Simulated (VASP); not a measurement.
# Fe (P6_3/mmc) in VASP: a series of runs

The runs below take Fe through single point, with PBEsol.

Everything below comes from runs of VASP 6.6.1. Logs are shortened: lines on timing, memory, paths and dates and some standing lists are left out, and cuts for length are marked.

## Step 1: The structure

The structure is hexagonal, space group P6_3/mmc (No. 194). Conventional cell: a = 2.429 Å, b = 2.429 Å, c = 3.841 Å, α = 90.00°, β = 90.00°, γ = 120.00°. Fe (site symmetry -6m2) is surrounded by 12 Fe at 2.38 to 2.43 Å.

This isn't the form of Fe at room conditions, which is bcc.

## Step 2: Single point, PBEsol

INCAR reads:

```
  PREC = Accurate
  ENCUT = 520
  EDIFF = 1E-7
  ISMEAR = 0
  SIGMA = 0.15
  LREAL = False
  LASPH = True
  NELM = 100
  ALGO = Fast
  ISIF = 2
  LWAVE = False
  LCHARG = True
  GGA = PS
  LELF = True
  LVHAR = True
  NBANDS = 15
```

KPOINTS reads:

```
Automatic mesh
0
Gamma
  30 30 16
```

POSCAR reads:

```
Fe
1.0
    2.4291775515      0.0000000000      0.0000000000
   -1.2145887758      2.1037294698      0.0000000000
    0.0000000000      0.0000000000      3.8408855688
Fe
2
Direct
    0.3333333333      0.6666666667      0.2500000000
    0.6666666667      0.3333333333      0.7500000000
```

Potentials or basis: VASP PAW PBE potentials, release 64 (Fe).

Started as:

```sh
$ cat potpaw_PBE.64/Fe/POTCAR > POTCAR
$ mpirun -np 1 vasp_std > vasp.out
```

OUTCAR:

```text
PREC = Accurate
   ENCUT = 520
   EDIFF = 1E-7
   ISMEAR = 0
   LREAL = False
   LASPH = True
   NELM = 100
   ISIF = 2
   GGA = PS

 ion  position               nearest neighbor table
   1  0.333  0.667  0.250-   2 2.38   2 2.38   2 2.38   2 2.38   2 2.38   2 2.38
   2  0.667  0.333  0.750-   1 2.38   1 2.38   1 2.38   1 2.38   1 2.38   1 2.38

  LATTYP: Found a hexagonal cell.
 ALAT       =     2.4291775515
 C/A-ratio  =     1.5811464940

  Lattice vectors:

 A1 = (   2.4291775515,   0.0000000000,   0.0000000000)
 A2 = (  -1.2145887758,   2.1037294698,   0.0000000000)
 A3 = (   0.0000000000,   0.0000000000,   3.8408855688)

Analysis of symmetry for initial positions (statically):
=====================================================================
 Subroutine PRICEL returns:
 Original cell was already a primitive cell.

 Routine SETGRP: Setting up the symmetry group for a
 hexagonal supercell.

 Subroutine GETGRP returns: Found 24 space group operations
 (whereof 12 operations were pure point group operations)
 out of a pool of 24 trial point group operations.

The static configuration has the point symmetry D_3d.
 The point group associated with its full space group is D_6h.

Analysis of symmetry for dynamics (positions and initial velocities):
=====================================================================
 Subroutine PRICEL returns:
 Original cell was already a primitive cell.

 Routine SETGRP: Setting up the symmetry group for a
 hexagonal supercell.

 Subroutine GETGRP returns: Found 24 space group operations
 (whereof 12 operations were pure point group operations)
 out of a pool of 24 trial point group operations.

The dynamic configuration has the point symmetry D_3d.
 The point group associated with its full space group is D_6h.

 Subroutine INISYM returns: Found 24 space group operations
 (whereof 12 operations are pure point group operations),
 and found     1 'primitive' translations

----------------------------------------------------------------------------------------

                                     Primitive cell

  volume of cell :      19.6282

  direct lattice vectors                    reciprocal lattice vectors
     2.429177552  0.000000000  0.000000000     0.411661963  0.237673145  0.000000000
    -1.214588776  2.103729470  0.000000000     0.000000000  0.475346291  0.000000000
     0.000000000  0.000000000  3.840885569     0.000000000  0.000000000  0.260356624

  length of vectors
     2.429177552  2.429177551  3.840885569     0.475346291  0.475346291  0.260356624

  position of ions in fractional coordinates (direct lattice)
     0.333333333  0.666666667  0.250000000
     0.666666667  0.333333333  0.750000000

  ion indices of the primitive-cell ions
   primitive index   ion index
                 1           1
                 2           2

----------------------------------------------------------------------------------------

 KPOINTS: Automatic mesh

Automatic generation of k-mesh.
 Grid dimensions read from file:
 generate k-points for:   30   30   16

 Generating k-lattice:

  Cartesian coordinates                     Fractional coordinates (reciprocal lattice)
     0.013722065  0.007922438  0.000000000     0.033333333 -0.000000000  0.000000000
     0.000000000  0.015844876  0.000000000     0.000000000  0.033333333  0.000000000
     0.000000000  0.000000000  0.016272289     0.000000000  0.000000000  0.062500000

  Length of vectors
     0.015844876  0.015844876  0.016272289

  Shift w.r.t. Gamma in fractional coordinates (k-lattice)
     0.000000000  0.000000000  0.000000000

 Subroutine IBZKPT returns following result:
 ===========================================

 Found    819 irreducible k-points:

 Following reciprocal coordinates:
            Coordinates               Weight
  0.000000  0.000000  0.000000      1.000000
  0.033333 -0.000000  0.000000      6.000000
  0.066667 -0.000000  0.000000      6.000000
  0.100000 -0.000000  0.000000      6.000000
  0.133333 -0.000000  0.000000      6.000000
  0.166667  0.000000  0.000000      6.000000
[... 16 lines left out ...]
  0.233333  0.033333  0.000000     12.000000
  0.266667  0.033333  0.000000     12.000000
 [... further k-points ...]
   k-points           NKPTS =    819   k-points in BZ     NKDIM =    819   number of bands    NBANDS=     15
   number of dos      NEDOS =    301   number of ions     NIONS =      2
   total plane-waves  NPLWV =   9720
   dimension x,y,z NGX =    18 NGY =   18 NGZ =   30
   dimension x,y,z NGXF=    36 NGYF=   36 NGZF=   60
   ions per type =               2
   NGX,Y,Z   is equivalent  to a cutoff of  12.32, 12.32, 12.98 a.u.
   NGXF,Y,Z  is equivalent  to a cutoff of  24.64, 24.64, 25.97 a.u.
 SYSTEM =  unknown system
   PREC   = accura    normal or accurate (medium, high low for compatibility)
   ISTART =      0    job   : 0-new  1-cont  2-samecut
   ICHARG =      2    charge: 1-file 2-atom 10-const
   ISPIN  =      1    spin polarized calculation?
   LNONCOLLINEAR =      F non collinear calculations
   LSORBIT =      F    spin-orbit coupling
   LASPH  =      T    aspherical Exc in radial PAW
   ENCUT  =  520.0 eV  38.22 Ry    6.18 a.u.   4.52  4.52  7.14*2*pi/ulx,y,z
   NELM   =    100;   NELMIN=  2; NELMDL= -5     # of ELM steps
   EDIFF  = 0.1E-06   stopping-criterion for ELM
   LREAL  =      F    real-space projection
   EDIFFG = 0.1E-05   stopping-criterion for IOM
   NSW    =      0    number of steps for IOM
   IBRION =     -1    ionic relax: 0-MD 1-quasi-New 2-CG
   NFREE  =      0    steps in history (QN), initial steepest desc. (CG)
   ISIF   =      2    stress and relaxation
   ISYM   =      2    0-nonsym 1-usesym 2-fastsym
   POTIM  = 0.5000    time-step for ionic-motion
   TEBEG  =    0.0;   TEEND  =   0.0 temperature during run
   PSTRESS=    0.0 pullay stress
   NELECT =      16.0000    total number of electrons
   NUPDOWN=      -1.0000    fix difference up-down
   EMIN   =  10.00;   EMAX   =-10.00  energy-range for DOS
   EFERMI =   0.00;   METHOD = LEGACY
   ISMEAR =     0;   SIGMA  =   0.15  broadening in eV -4-tet -1-fermi 0-gaus
   EFERMI_NEDOS =   21; number of points for ismear=-14 and -15
   IALGO  =     68    algorithm
   IMIX   =      4    mixing-type and parameters
     AMIX     =   0.40;   BMIX     =  1.00
     AMIX_MAG =   1.60;   BMIX_MAG =  1.00
  volume/ion in A,a.u.               =       9.81        66.23
  Fermi-wavevector in a.u.,A,eV,Ry     =   1.529283  2.889927 31.820052  2.338708
  Thomas-Fermi vector in A             =   2.636926
   LORBIT       =      0    0 simple, 1 ext, 2 COOP (PROOUT), +10 PAW based schemes
   GGA     = PS    functional components
   LHFCALC =     F    Hartree Fock is set to
   AEXX    =    0.0000 exact exchange contribution
   IVDW    =     0    specifies the selected vdW correction
   LEPSILON=     F    determine dielectric tensor
   LRPA    =     F    only Hartree local field effects (RPA)
 non-spin polarized calculation
 RMM-DIIS sequential band-by-band and
 Gauss-broadening in eV      SIGMA  =   0.15
  energy-cutoff  :      520.00
  volume of cell :       19.63
 maximum number of plane-waves:       548
   NGX =  9   NGY =  9   NGZ = 15

 number of electron      16.0000008 magnetization

 Free energy of the ion-electron system (eV)
  ---------------------------------------------------
  ext. energy  EPLUGINS =         0.00000000
  ---------------------------------------------------
  free energy    TOTEN  =       -17.88477146 eV

  energy without entropy =      -17.85791160  energy(sigma->0) =      -17.87134153

 E-fermi :   7.1750     XC(G=0): -14.1742

 val. band max:        7.1747629012   @ k =   0.2667   0.2000   0.0625
 cond. band min:       7.1758597081   @ k =   0.3000   0.0333   0.1875
 fundamental gap:      0.0010968068
 Fermi energy:         7.1749716677

 k-point     1 :       0.0000    0.0000    0.0000
  band No.  band energies     occupation
      1      -2.0015      2.00000
      2       1.9862      2.00000
      3       5.4221      2.00000
      4       5.4221      2.00000
      5       5.5571      2.00000
      6       5.9181      2.00000
      7       5.9181      2.00000
      8       6.2837      2.00000
      9       6.2837      2.00000
     10       7.6968      0.00000
     11       7.9321      0.00000
     12       7.9321      0.00000
     13      16.3121      0.00000
     14      29.3733      0.00000
     15      33.1521      0.00000

 k-point     2 :       0.0333   -0.0000    0.0000
  band No.  band energies     occupation
      1      -1.9587      2.00000
      2       2.0148      2.00000
      3       5.3351      2.00000
      4       5.4468      2.00000
      5       5.6344      2.00000
      6       5.9047      2.00000
      7       5.9398      2.00000
      8       6.2574      2.00000
      9       6.2662      2.00000
     10       7.2249      0.63785
     11       7.9408      0.00000
     12       8.4537      0.00000
     13      16.3136      0.00000
     14      29.2326      0.00000
     15      32.4550      0.00000

 k-point     3 :       0.0667   -0.0000    0.0000
  band No.  band energies     occupation
      1      -1.8309      2.00000
      2       2.0986      2.00000
      3       5.1907      2.00000
      4       5.5205      2.00000
      5       5.7481      2.00000
      6       5.8704      2.00000
      7       6.0042      2.00000
      8       6.1497      2.00000
      9       6.2155      2.00000
     10       6.7428      1.99995
     11       7.9654      0.00000
     12       9.1138      0.00000
     13      16.3189      0.00000
     14      28.7399      0.00000
     15      31.4121      0.00000
[... 343 lines left out ...]
 k-point    23 :       0.2333    0.0333    0.0000
  band No.  band energies     occupation
      1       0.1869      2.00000
      2       2.9535      2.00000
      3       4.0501      2.00000
      4       4.3437      2.00000
      5       5.5118      2.00000
      6       5.5827      2.00000
      7       6.0013      2.00000
      8       6.6653      2.00000
      9       6.7250      1.99998
     10       7.0424      1.78881
     11       8.1900      0.00000
     12      13.3230      0.00000
     13      16.4627      0.00000
     14      21.6078      0.00000
     15      26.2914      0.00000

 k-point    24 :       0.2667    0.0333    0.0000
  band No.  band energies     occupation
      1       0.6865      2.00000
      2       2.9680      2.00000
      3       3.7404      2.00000
      4       4.3193      2.00000
      5       5.4726      2.00000
      6       5.5410      2.00000
      7       5.9080      2.00000
      8       6.9438      1.97070
      9       6.9909      1.91727
     10       7.3104      0.20164
     11       8.2227      0.00000
     12      14.1479      0.00000
     13      16.4474      0.00000
     14      20.3652      0.00000
     15      25.5586      0.00000

 [... further k-points ...]

------------------------ aborting loop because EDIFF is reached ----------------------------------------

  FORCE on cell =-STRESS in cart. coord.  units (eV):
  Direction    XX          YY          ZZ          XY          YZ          ZX
  --------------------------------------------------------------------------------------
  -------------------------------------------------------------------------------------
  Total       -0.0491452     -0.0491452     -0.0657201      0.0000000      0.0000000      0.0000000
  in kB       -4.0115441     -4.0115441     -5.3644864      0.0000000      0.0000000      0.0000000
  external PRESSURE =      -4.4625249 kB  Pullay stress =       0.0000000 kB

 VOLUME and BASIS-vectors are now :
 -----------------------------------------------------------------------------
  energy-cutoff  :      520.00
  volume of cell :       19.63
      direct lattice vectors                 reciprocal lattice vectors
     2.429177552  0.000000000  0.000000000     0.411661963  0.237673145  0.000000000
    -1.214588776  2.103729470  0.000000000     0.000000000  0.475346291  0.000000000
     0.000000000  0.000000000  3.840885569     0.000000000  0.000000000  0.260356624

 POSITION                                       TOTAL-FORCE (eV/Angst)
 -----------------------------------------------------------------------------------
     -0.00000      1.40249      0.96022        -0.000000      0.000000      0.000000
      1.21459      0.70124      2.88066         0.000000     -0.000000      0.000000
 -----------------------------------------------------------------------------------
    total drift:                                0.000000     -0.000000     -0.000000

  FREE ENERGIE OF THE ION-ELECTRON SYSTEM (eV)
  ---------------------------------------------------
  free  energy   TOTEN  =       -17.8847714599 eV

  energy  without entropy=      -17.8579115985  energy(sigma->0) =      -17.87134153
```

Run time: 2 min. Hardware: 1 thread of Intel Xeon 6975P-C (Granite Rapids), shared host; peak memory 0.3 GiB.

What came out:

```yaml
Free_energy: -17.8848 eV
Pressure: -0.4 GPa
Band_gap_on_the_k_mesh: none (metal or under the smearing width)
```

Levels at points of the mesh, in eV from the Fermi level:
| k point | band 5 | band 6 | band 7 | band 8 | band 9 | band 10 | band 11 | band 12 |
| --- | --- | --- | --- | --- | --- | --- | --- | --- |
| (0.00, 0.00, 0.00) | -1.62 | -1.26 | -1.26 | -0.89 | -0.89 | 0.52 | 0.76 | 0.76 |
| (0.50, 0.00, 0.00) | -2.07 | -1.61 | -1.13 | 0.87 | 1.11 | 1.15 | 2.80 | 5.03 |
| (0.00, 0.00, 0.50) | -1.88 | -1.88 | -1.88 | -1.88 | 0.34 | 0.34 | 0.34 | 0.34 |
| (0.50, 0.00, 0.50) | -0.68 | -0.68 | 0.11 | 0.11 | 1.02 | 1.02 | 2.57 | 2.57 |

Caveat: the PAW data sets were made with another functional, which shifts forces and pressure a little; the run has no spin polarisation. Spin polarisation is off, so any magnetic state and its effect on volume and gap are missing.

## Step 3: Single point, PBEsol

INCAR reads:

```
ALGO     = Fast           # electronic algorithm
EDIFF    = 1E-6           # SCF threshold, eV
ENCUT    = 520            # plane-wave cutoff, eV
GGA      = PS             # functional
ISIF     = 2              # what is computed and relaxed
ISMEAR   = 0              # smearing method
LASPH    = T              # aspherical terms in the spheres
LCHARG   = F              # write CHGCAR
LREAL    = F              # projectors in reciprocal space
LWAVE    = F              # write WAVECAR
NBANDS   = 15             # bands
NELM     = 100            # most SCF steps
PREC     = Accurate       # precision mode
SIGMA    = 0.1            # smearing width, eV
```

KPOINTS reads:

```
k-points
0
Gamma
  21 21 12
```

POSCAR is that of step 2.

Potentials or basis: VASP PAW PBE potentials, release 64 (Fe).

Started as:

```sh
$ cat potpaw_PBE.64/Fe/POTCAR > POTCAR
$ mpirun -np 1 vasp_std > vasp.out
```

OUTCAR:

```text
EDIFF = 1E-6
   ENCUT = 520
   GGA = PS
   ISIF = 2
   ISMEAR = 0
   LASPH = T
   LREAL = F
   NELM = 100
   PREC = Accurate

 ion  position               nearest neighbor table
   1  0.333  0.667  0.250-   2 2.38   2 2.38   2 2.38   2 2.38   2 2.38   2 2.38
   2  0.667  0.333  0.750-   1 2.38   1 2.38   1 2.38   1 2.38   1 2.38   1 2.38

  LATTYP: Found a hexagonal cell.
 ALAT       =     2.4291775515
 C/A-ratio  =     1.5811464940

  Lattice vectors:

[... 622 lines left out ...]
 [... further k-points ...]

------------------------ aborting loop because EDIFF is reached ----------------------------------------

  FORCE on cell =-STRESS in cart. coord.  units (eV):
  Direction    XX          YY          ZZ          XY          YZ          ZX
  --------------------------------------------------------------------------------------
  -------------------------------------------------------------------------------------
  Total       -0.0276355     -0.0276355     -0.0492721      0.0000000      0.0000000      0.0000000
  in kB       -2.2557862     -2.2557862     -4.0218957      0.0000000      0.0000000      0.0000000
  external PRESSURE =      -2.8444894 kB  Pullay stress =       0.0000000 kB

 VOLUME and BASIS-vectors are now :
 -----------------------------------------------------------------------------
  energy-cutoff  :      520.00
  volume of cell :       19.63
      direct lattice vectors                 reciprocal lattice vectors
     2.429177552  0.000000000  0.000000000     0.411661963  0.237673145  0.000000000
    -1.214588776  2.103729470  0.000000000     0.000000000  0.475346291  0.000000000
     0.000000000  0.000000000  3.840885569     0.000000000  0.000000000  0.260356624

 POSITION                                       TOTAL-FORCE (eV/Angst)
 -----------------------------------------------------------------------------------
     -0.00000      1.40249      0.96022        -0.000000      0.000000      0.000000
      1.21459      0.70124      2.88066         0.000000     -0.000000      0.000000
 -----------------------------------------------------------------------------------
    total drift:                                0.000000     -0.000000     -0.000000

  FREE ENERGIE OF THE ION-ELECTRON SYSTEM (eV)
  ---------------------------------------------------
  free  energy   TOTEN  =       -17.8761673734 eV

  energy  without entropy=      -17.8629382671  energy(sigma->0) =      -17.86955282
```

OSZICAR:

```text
N       E                     dE             d eps       ncg     rms          rms(c)
DAV:   1     0.755424615780E+02    0.75542E+02   -0.71832E+03 10256   0.144E+03
DAV:   2    -0.193551452250E+02   -0.94898E+02   -0.84996E+02 10080   0.246E+02
DAV:   3    -0.213607200108E+02   -0.20056E+01   -0.19306E+01 12145   0.517E+01
DAV:   4    -0.213729085873E+02   -0.12189E-01   -0.12186E-01 11984   0.345E+00
DAV:   5    -0.213730623038E+02   -0.15372E-03   -0.15372E-03 12327   0.384E-01    0.191E+01
RMM:   6    -0.180371154886E+02    0.33359E+01   -0.12685E+01 11066   0.531E+01    0.265E+00
RMM:   7    -0.179148371945E+02    0.12228E+00   -0.99998E-01 11176   0.168E+01    0.155E+00
RMM:   8    -0.178909782105E+02    0.23859E-01   -0.13249E-01 11629   0.259E+00    0.422E-01
RMM:   9    -0.178780605096E+02    0.12918E-01   -0.27639E-02 11208   0.282E+00    0.423E-01
RMM:  10    -0.178761978335E+02    0.18627E-02   -0.88724E-03 11619   0.821E-01    0.123E-01
RMM:  11    -0.178761367950E+02    0.61038E-04   -0.16086E-03 11543   0.621E-01    0.188E-02
RMM:  12    -0.178761710888E+02   -0.34294E-04   -0.34994E-04 11475   0.143E-01    0.263E-02
RMM:  13    -0.178761656344E+02    0.54544E-05   -0.63404E-05 11327   0.127E-01    0.587E-03
RMM:  14    -0.178761665520E+02   -0.91766E-06   -0.10972E-05  9882   0.315E-02    0.240E-03
RMM:  15    -0.178761673734E+02   -0.82136E-06   -0.15306E-06  6509   0.117E-02
   1 F= -.17876167E+02 E0= -.17869553E+02  d E =-.132291E-01
```

Run time: 57 s. Hardware: 1 thread of Intel Xeon 6975P-C (Granite Rapids), shared host; peak memory 0.19 GiB.

What came out:

```
Free energy            : -17.8762 eV
Pressure               : -0.3 GPa
Band gap on the k mesh : none (metal or under the smearing width)
```

Levels at points of the mesh, in eV from the Fermi level:
```
           k point  band 6  band 7  band 8  band 9  band 10  band 11
(0.00, 0.00, 0.00)   -1.25   -1.25   -0.89   -0.89     0.53     0.76
(0.00, 0.00, 0.50)   -1.87   -1.87   -1.87    0.35     0.35     0.35
```

Caveat: the PAW data sets were made with another functional, which shifts forces and pressure a little; the run has no spin polarisation. Spin polarisation is off, so any magnetic state and its effect on volume and gap are missing.
